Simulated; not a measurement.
# AlGaN2 (P3m1): notebook

One crystal, AlGaN2, is run at these levels: r2SCAN; tasks: single point, equation of state.

All numbers are computed with an electronic-structure code; they aren't measurements. Logs are shortened: lines on timing, memory, paths and dates and some standing lists are left out, and cuts for length are marked.

## Step 1: The crystal as given

The structure is trigonal, space group P3m1 (No. 156). Conventional cell: a = 3.145 Å, b = 3.145 Å, c = 5.097 Å, α = 90.00°, β = 90.00°, γ = 120.00°. Ga (site symmetry 3m) is surrounded by 4 N at 1.93 to 1.96 Å. Al (site symmetry 3m) has 4 N at 1.89 to 1.90 Å as nearest neighbours. N (site symmetry 3m) is surrounded by 1 Al at 1.89 Å and 3 Ga at 1.93 Å. N (site symmetry 3m) is surrounded by 3 Al at 1.90 Å and 1 Ga at 1.96 Å.

The cell comes from a database or a generator and needn't be the stable form of this composition.

## Step 2: Single point, r2SCAN, 10.26 Å³/atom (volume scaled by 0.94)

input.yaml

```yaml
crystal:
  lattice:
    - [3.0810751861, 0.0, 0.0]
    - [-1.540537593, 2.6682893821, 0.0]
    - [0.0, 0.0, 4.9928462955]
  atoms:
    - { symbol: Ga, position: [0.6666666667, 0.3333333333, 0.49717421] }
    - { symbol: Al, position: [0.0, 0.0, 0.99926377] }
    - { symbol: "N", position: [0.0, 0.0, 0.62815839] }
    - { symbol: "N", position: [0.6666666667, 0.3333333333, 0.11180364] }
hamiltonian:
  xc: r2scan
  pseudopotentials: { kind: paw }
kpoints:
  mp_grid: { grid: [10, 10, 5] }
scf:
  occupations: { method: fermi_dirac, width: 0.05 }
output:
  forces: true
  stress: true
  eigenvalues: true
```

Potentials or basis: built-in PAW.

The run is started by

```sh
$ dft run input.yaml --threads 2 --pin off --max-ram 5632MiB --backend cpu --events-out ev --progress --plain --runs-dir out
```

Log:

```text
Warning: RAYON_NUM_THREADS=2 ignored (pool sized by the plan → 2); use --threads N
Engine: dft, aarch64-unknown-linux-gnu
Pseudopotentials: kind: paw
Pseudopotential: Ga, paw, valence charge 13, recommended cutoff 500 eV (meta_gga), Ga.paw
Pseudopotential: Al, paw, valence charge 3, recommended cutoff 500 eV (meta_gga), Al.paw
Pseudopotential: N, paw, valence charge 5, recommended cutoff 500 eV (meta_gga), N.paw
Functional definition: r2SCAN
  parameter k0 = 0.174
  parameter k1 = 0.065
  parameter a1 = 4.9479
  exchange = r2scan_x(k0 = k0, k1 = k1, a1 = a1)
  correlation = r2scan_c
Crystal: 4 atoms, lattice volume = 41.047 Å³
Basis set: ecut = 500 eV, 1087 PW (Γ), exchange–correlation on 96×96×160 points (64 copies of the dense FFT grid, shifted against one another)
Bands: 17, of which v1, the nominal top of the filled ones, is band 13 counted from 1 (12 counted from 0)
Symmetry: 6 space group operations
Space group: P3m1 (ITA 156), of the structure as read, at distance tolerance 3.4e-5 Å
k-points: 58 of 500 (time reversal used)
Non-local potential: Ga, projectors of the file, l = 0: 2, l = 1: 2, l = 2: 3, l = 3: 1
Non-local potential: Al, projectors of the file, l = 0: 2, l = 1: 2, l = 2: 1
Non-local potential: N, projectors of the file, l = 0: 2, l = 1: 2, l = 2: 1
PAW form: soft (Blöchl's): semilocal exchange-correlation on the pseudo side does not see the compensation charge
PAW frozen core: Ga, regenerated for the run's functional (the file was generated under x = pbe(κ = 0.804, μ = 0.2195149727645171), c = pbe(β = 0.06672455060314922))
PAW frozen core: Al, regenerated for the run's functional (the file was generated under x = pbe(κ = 0.804, μ = 0.2195149727645171), c = pbe(β = 0.06672455060314922))
PAW frozen core: N, regenerated for the run's functional (the file was generated under x = pbe(κ = 0.804, μ = 0.2195149727645171), c = pbe(β = 0.06672455060314922))
PAW one-centre angular grid: Ga, 590 points (default); XC on 160 Gauss nodes
PAW one-centre angular grid: Al, 302 points (default); XC on 160 Gauss nodes
PAW one-centre angular grid: N, 302 points (default); XC on 160 Gauss nodes
Initial density: superposition of atomic densities (neutral atoms: chi_scale 0, normalization atom), corrected by the library's trained network
Initial wavefunctions: pseudopotential atomic-orbital guess
Functional: x = r2scan, c = r2scan; τ floored in thin density (d = 2e-4 eV/Å³)
SCF iter   1: F=—  HF=-5104.625456 eV  |F-HF|=—  |Δ(HF+E_count)|=         —  Δρ=1.01e-2  dr2=2.61e-2  dr2_τ=2.96e-1  ethr=1.77e-3  ⟨swp⟩=5.5  Hψ=5126  notcnv=0
preconditioner: auto → none  [insulator: Δε(μ)=3.819 eV  Ē_g=17.202 eV  σ=0.050 eV  W_gap=1.00  n_scr=10 (ndim 8)  ℏωp=29.6 eV  f_vac=0.000  D(μ)=0.00/eV (n_scr^D=0)  ε∞_Penn≈4.0]
SCF iter   2: F=—  HF=-5104.737504 eV  |F-HF|=—  |Δ(HF+E_count)|=   1.12e-1  Δρ=4.64e-3  dr2=5.68e-3  dr2_τ=2.23e-4  ethr=1.00e-4  ⟨swp⟩=2.2  Hψ=2451  notcnv=0
SCF iter   3: F=—  HF=-5104.737031 eV  |F-HF|=—  |Δ(HF+E_count)|=   4.73e-4  Δρ=2.91e-3  dr2=1.33e-3  dr2_τ=1.07e-4  ethr=2.19e-5  ⟨swp⟩=2.0  Hψ=1881  notcnv=0
SCF iter   4: F=—  HF=-5104.736956 eV  |F-HF|=—  |Δ(HF+E_count)|=   7.49e-5  Δρ=5.51e-4  dr2=1.07e-4  dr2_τ=3.65e-5  ethr=5.12e-6  ⟨swp⟩=2.8  Hψ=1664  notcnv=0
SCF iter   5: F=—  HF=-5104.736947 eV  |F-HF|=—  |Δ(HF+E_count)|=   8.75e-6  Δρ=1.29e-4  dr2=6.22e-6  dr2_τ=6.67e-7  ethr=4.11e-7  ⟨swp⟩=2.0  Hψ=1582  notcnv=0
SCF iter   6: F=—  HF=-5104.736946 eV  |F-HF|=—  |Δ(HF+E_count)|=   1.55e-6  Δρ=5.18e-5  dr2=7.79e-7  dr2_τ=1.36e-7  ethr=2.39e-8  ⟨swp⟩=2.0  Hψ=1651  notcnv=0
SCF iter   7: F=—  HF=-5104.736946 eV  |F-HF|=—  |Δ(HF+E_count)|=   3.41e-9  Δρ=2.14e-5  dr2=1.41e-7  dr2_τ=9.96e-9  ethr=3.85e-10  ⟨swp⟩=6.0  Hψ=4876  notcnv=0
SCF iter   8: F=-5104.736946 eV  HF=-5104.736946 eV  |F-HF|=1.00e-10  |Δ(HF+E_count)|=   5.77e-9  Δρ=3.79e-6  dr2=2.29e-9  dr2_τ=1.44e-10  ethr=3.85e-10  ⟨swp⟩=4.0  Hψ=3172  notcnv=0
SCF 1 converged in 8 iterations: F = -5104.736946 eV  dr2 = 2.29e-9
SCF converged after 8 iterations
Free energy (F): -5104.736946 eV
Harris-Foulkes:  -5104.736946 eV  (|F-HF|=1.00e-10)
Internal energy: -5104.736946 eV  (E = F + TS)
E sigma→0 (E₀):  -5104.736946 eV
Fermi energy:    11.101268 eV
--- Per-component energies (eV) ---
  E_band       = 6.822871
  E_kinetic    = 413.195927
  E_local      = -2515.313218  (includes V_loc(G=0)·N_el)
  E_nonlocal   = 531.599663
  E_hartree    = 1152.072242
  E_xc         = -222.524573
  E_vxc        = -265.370618  (∫ρ·V_xc dr)
  E_paw        = -2740.005172  (= ΣΔE_a)
  E_vpaw       = -475.744739  (= ΣTr[D̂ρ^β])
  E_aug_tail   = -0.000004  (compensation charges beyond the density's cutoff)
  E_vtau       = 14.312663  (kinetic-family band-sum trace: ∫τ·v_τ [+ j·A + Jᵃ·Aᵃ] dr)
  E_ewald      = -1722.989503
  E_core_change = -0.772307  (= ΣΔE_core)
  E_smearing   = -0.000000  (= −TS)
  E_closure    = 0.000000  (closes the sum)
  Σ components = -5104.736946   (vs F -5104.736946, Δ=0.00e0)
--- Forces (eV/Å), atoms counted from 1 ---
  atom   1  Ga    -0.00000000    -0.00000000    -0.03422407
  atom   2  Al     0.00000000     0.00000000     0.06352128
  atom   3  N     -0.00000000     0.00000000    -0.06393911
  atom   4  N      0.00000000     0.00000000     0.03473799
  max |Σ_I F_I| component: 9.61e-5 eV/Å
--- Stress (GPa, compression-positive) ---
       13.929775       0.000000      -0.000000
        0.000000      13.929775      -0.000000
       -0.000000      -0.000000      13.642119
  P = ⅓ Tr σ = 13.8339 GPa (138.339 kbar)
--- Band table (eV; the first three rows and the last of 58) ---
  k-point 0: bands = ["-7.8205", "-6.2619", "-4.4718", "-4.4718", "-4.1204", "-4.1204", "-3.5142", "2.0618", "7.8682", "7.8682", "8.9779", "9.1386", "9.1386", "12.9891", "15.8614", "20.0986", "20.8868"]
  k-point 1: bands = ["-7.6847", "-6.3696", "-4.4719", "-4.4719", "-4.1209", "-4.1209", "-3.7663", "2.7069", "7.9275", "7.9275", "8.0930", "9.0751", "9.0751", "13.7081", "15.9393", "19.8347", "20.8248"]
  k-point 2: bands = ["-7.3534", "-6.6659", "-4.4720", "-4.4720", "-4.1219", "-4.1219", "-4.1088", "4.1552", "6.4257", "8.0410", "8.0410", "8.9547", "8.9547", "14.8429", "15.9582", "19.3931", "20.2746"]
  k-point 57: bands = ["-6.4157", "-5.4999", "-4.3446", "-4.2258", "-4.1469", "-3.7300", "-2.6287", "2.7571", "3.8098", "4.5760", "5.3128", "7.4655", "7.8126", "16.2337", "16.9147", "17.6190", "18.2098"]
```

Wall time 5.2 s (2 threads of Arm Neoverse V2, shared host); peak memory 0.45 GiB.

Results:

```
Free energy            : -5104.7369 eV
Pressure               : 13.8 GPa
Largest force          : 0.064 eV/Å
Band gap on the k mesh : 3.85 eV, direct
```

Caveat: odd divisions of the mesh miss points on the zone boundary, where band edges often lie, so the gap on the mesh can be too wide; the PAW data sets come from PBE, with cores solved anew for the run's functional, which leaves a small shift of forces and pressure.

## Step 3: Single point, r2SCAN, 10.48 Å³/atom (volume scaled by 0.96)

Changes to input.yaml since step 2:

```diff
@@ -2,5 +2,5 @@
   lattice:
-    - [3.0810751861, 0.0, 0.0]
-    - [-1.540537593, 2.6682893821, 0.0]
-    - [0.0, 0.0, 4.9928462955]
+    - [3.1027736136, 0.0, 0.0]
+    - [-1.5513868068, 2.6870807715, 0.0]
+    - [0.0, 0.0, 5.0280083434]
   atoms:
@@ -21 +21,5 @@
   eigenvalues: true
+  write_density: true
+  write_potential: true
+  elf: true
+  volumetric_format: npy
```

Potentials or basis: built-in PAW.

The run is started by

```sh
$ dft run input.yaml --threads 2 --pin off --max-ram 5632MiB --backend cpu --events-out ev --progress --plain --runs-dir out
```

Run time: 6 s. Hardware: 2 threads of Arm Neoverse V2, shared host; peak memory 0.46 GiB.

Results (log left out):

| Item | Value |
| --- | --- |
| Free energy | -5104.7978 eV |
| Pressure | 8.6 GPa |
| Largest force | 0.072 eV/Å |
| Band gap on the k mesh | 3.69 eV, direct |

Caveat: odd divisions of the mesh miss points on the zone boundary, where band edges often lie, so the gap on the mesh can be too wide; the PAW data sets come from PBE, with cores solved anew for the run's functional, which leaves a small shift of forces and pressure.

## Step 4: Single point, r2SCAN, 10.70 Å³/atom (volume scaled by 0.98)

Changes to input.yaml since step 3:

```diff
@@ -2,5 +2,5 @@
   lattice:
-    - [3.1027736136, 0.0, 0.0]
-    - [-1.5513868068, 2.6870807715, 0.0]
-    - [0.0, 0.0, 5.0280083434]
+    - [3.1241727286, 0.0, 0.0]
+    - [-1.5620863642, 2.7056129487, 0.0]
+    - [0.0, 0.0, 5.0626853588]
   atoms:
@@ -21,5 +21 @@
   eigenvalues: true
-  write_density: true
-  write_potential: true
-  elf: true
-  volumetric_format: npy
```

The run is started by

```sh
$ dft run input.yaml --threads 2 --pin off --max-ram 5632MiB --backend cpu --events-out ev --progress --plain --runs-dir out
```

Wall time 4.8 s (2 threads of Arm Neoverse V2, shared host); peak memory 0.45 GiB.

It converged, with:

- Free energy: -5104.8316 eV
- Pressure: 3.9 GPa
- Largest force: 0.077 eV/Å
- Band gap on the k mesh: 3.53 eV, direct

Caveat: odd divisions of the mesh miss points on the zone boundary, where band edges often lie, so the gap on the mesh can be too wide; the PAW data sets come from PBE, with cores solved anew for the run's functional, which leaves a small shift of forces and pressure.

## Step 5: Single point, r2SCAN, 10.92 Å³/atom

Changes to input.yaml since step 4:

```diff
@@ -2,5 +2,5 @@
   lattice:
-    - [3.1241727286, 0.0, 0.0]
-    - [-1.5620863642, 2.7056129487, 0.0]
-    - [0.0, 0.0, 5.0626853588]
+    - [3.1452826441, 0.0, 0.0]
+    - [-1.572641322, 2.7238946718, 0.0]
+    - [0.0, 0.0, 5.09689373]
   atoms:
@@ -21 +21,5 @@
   eigenvalues: true
+  write_density: true
+  write_potential: true
+  elf: true
+  volumetric_format: npy
```

The run is started by

```sh
$ dft run input.yaml --threads 2 --pin off --max-ram 5632MiB --backend cpu --events-out ev --progress --plain --runs-dir out
```

It took 6.3 s on 2 threads of Arm Neoverse V2, shared host; peak memory 0.46 GiB.

Results (log left out):

| Item | Value |
| --- | --- |
| Free energy | -5104.8408 eV |
| Pressure | -0.4 GPa |
| Largest force | 0.081 eV/Å |
| Band gap on the k mesh | 3.37 eV, direct |

Caveat: odd divisions of the mesh miss points on the zone boundary, where band edges often lie, so the gap on the mesh can be too wide; the PAW data sets come from PBE, with cores solved anew for the run's functional, which leaves a small shift of forces and pressure.

## Step 6: Single point, r2SCAN, 11.14 Å³/atom (volume scaled by 1.02)

Changes to input.yaml since step 5:

```diff
@@ -2,5 +2,5 @@
   lattice:
-    - [3.1452826441, 0.0, 0.0]
-    - [-1.572641322, 2.7238946718, 0.0]
-    - [0.0, 0.0, 5.09689373]
+    - [3.1661129375, 0.0, 0.0]
+    - [-1.5830564687, 2.7419342351, 0.0]
+    - [0.0, 0.0, 5.1306489768]
   atoms:
@@ -21,5 +21 @@
   eigenvalues: true
-  write_density: true
-  write_potential: true
-  elf: true
-  volumetric_format: npy
```

Potentials or basis: built-in PAW.

The run is started by

```sh
$ dft run input.yaml --threads 2 --pin off --max-ram 5632MiB --backend cpu --events-out ev --progress --plain --runs-dir out
```

It took 4.8 s on 2 threads of Arm Neoverse V2, shared host; peak memory 0.45 GiB.

The run converged. Its results:

```yaml
Free_energy: -5104.8279 eV
Pressure: -4.3 GPa
Largest_force: 0.083 eV/Å
Band_gap_on_the_k_mesh: 3.22 eV, direct
```

Caveat: odd divisions of the mesh miss points on the zone boundary, where band edges often lie, so the gap on the mesh can be too wide; the PAW data sets come from PBE, with cores solved anew for the run's functional, which leaves a small shift of forces and pressure.

## Step 7: Single point, r2SCAN, 11.35 Å³/atom (volume scaled by 1.04)

Changes to input.yaml since step 6:

```diff
@@ -2,5 +2,5 @@
   lattice:
-    - [3.1661129375, 0.0, 0.0]
-    - [-1.5830564687, 2.7419342351, 0.0]
-    - [0.0, 0.0, 5.1306489768]
+    - [3.1866726885, 0.0, 0.0]
+    - [-1.5933363442, 2.7597395017, 0.0]
+    - [0.0, 0.0, 5.1639658128]
   atoms:
```

The run is started by

```sh
$ dft run input.yaml --threads 2 --pin off --max-ram 5632MiB --backend cpu --events-out ev --progress --plain --runs-dir out
```

Wall time 5.5 s (2 threads of Arm Neoverse V2, shared host); peak memory 0.45 GiB.

Results (log left out):

```yaml
Free_energy: -5104.7950 eV
Pressure: -7.7 GPa
Largest_force: 0.083 eV/Å
Band_gap_on_the_k_mesh: 3.08 eV, direct
```

Caveat: odd divisions of the mesh miss points on the zone boundary, where band edges often lie, so the gap on the mesh can be too wide; the PAW data sets come from PBE, with cores solved anew for the run's functional, which leaves a small shift of forces and pressure.

## Step 8: Single point, r2SCAN, 11.57 Å³/atom (volume scaled by 1.06)

Changes to input.yaml since step 7:

```diff
@@ -2,5 +2,5 @@
   lattice:
-    - [3.1866726885, 0.0, 0.0]
-    - [-1.5933363442, 2.7597395017, 0.0]
-    - [0.0, 0.0, 5.1639658128]
+    - [3.2069705141, 0.0, 0.0]
+    - [-1.603485257, 2.7773179343, 0.0]
+    - [0.0, 0.0, 5.1968582016]
   atoms:
```

The run is started by

```sh
$ dft run input.yaml --threads 2 --pin off --max-ram 5632MiB --backend cpu --events-out ev --progress --plain --runs-dir out
```

It took 5.6 s on 2 threads of Arm Neoverse V2, shared host; peak memory 0.46 GiB.

It converged, with:

```yaml
Free_energy: -5104.7441 eV
Pressure: -10.9 GPa
Largest_force: 0.083 eV/Å
Band_gap_on_the_k_mesh: 2.93 eV, direct
```

Caveat: odd divisions of the mesh miss points on the zone boundary, where band edges often lie, so the gap on the mesh can be too wide; the PAW data sets come from PBE, with cores solved anew for the run's functional, which leaves a small shift of forces and pressure.

## Step 9: Equation of state, r2SCAN

Potentials or basis: built-in PAW.

This step only gathers the single runs of the series.

What came out:

```
Equilibrium volume                        : 10.90 Å³/atom
Bulk modulus at fixed shape and positions : 204 GPa
Pressure derivative of the bulk modulus   : 4.1
```

Energy against volume, from the lowest point:
```
volume (Å³/atom)  energy (meV/atom)
          10.262              25.97
          10.480              10.75
          10.698               2.31
          10.917               0.00
          11.135               3.22
          11.353              11.45
          11.572              24.19
```

Caveat: the cell was scaled at fixed shape and fractional positions, which overstates the stiffness of a crystal with free parameters, most of all of layers and chains; the PAW data sets were made with another functional, which shifts forces and pressure a little.
